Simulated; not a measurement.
The system is TlBr.

```
Tl Br
1.0
     3.98000    0.00000    0.00000
     0.00000    3.98000    0.00000
     0.00000    0.00000    3.98000
Tl Br
1 1
Cartesian
  0.0000 0.0000 0.0000
  1.9900 1.9900 1.9900
```

| Property | Result |
| --- | --- |
| Program | unnamed code |
| Task | relaxation of cell and atoms |
| Functional | PBEsol |
| Potentials or basis | all-electron LAPW, scalar-relativistic |
| Basis error allowed | 0.001 eV/atom |
| k mesh | 7 × 7 × 7 |
| Occupations | fermi-dirac, width 0.05 eV |
| Spin | no spin polarisation |

At the start: volume 31.52 Å³/atom.

Problem. Where does the relaxation end?

Solution. Over 5 steps the energy falls by 5.9 meV/atom and the volume is 29.99 Å³/atom (-4.9 %); space group Pm-3m (No. 221, to 0.05 Å).

Step by step:
```
step  energy change (eV)  largest force (eV/Å)  volume (Å³)
   1              0.0000                0.0000        63.04
   2             -0.0098                0.0000        61.23
   3             -0.0119                0.0000        59.84
   4             -0.0119                0.0000        59.98
   5             -0.0119                0.0000        59.98
```

Final structure:
```
CELL_PARAMETERS angstrom
3.91453 0.00000 0.00000
0.00000 3.91453 0.00000
0.00000 0.00000 3.91453
ATOMIC_POSITIONS crystal
Tl 0.00000 0.00000 0.00000
Br 0.50000 0.50000 0.50000
```

Cost: the PBEsol cell relaxation behind this (2 atoms in its input) took 28 s on one thread of Intel Xeon at 2.5 GHz (Skylake/Cascade Lake), with a peak memory of 0.31 GiB. Command: `dft run input.yaml --threads 1 --pin off --max-ram 3072MiB --backend cpu --events-out ev --progress --plain --runs-dir out`. The host was shared, and the program was a development build.
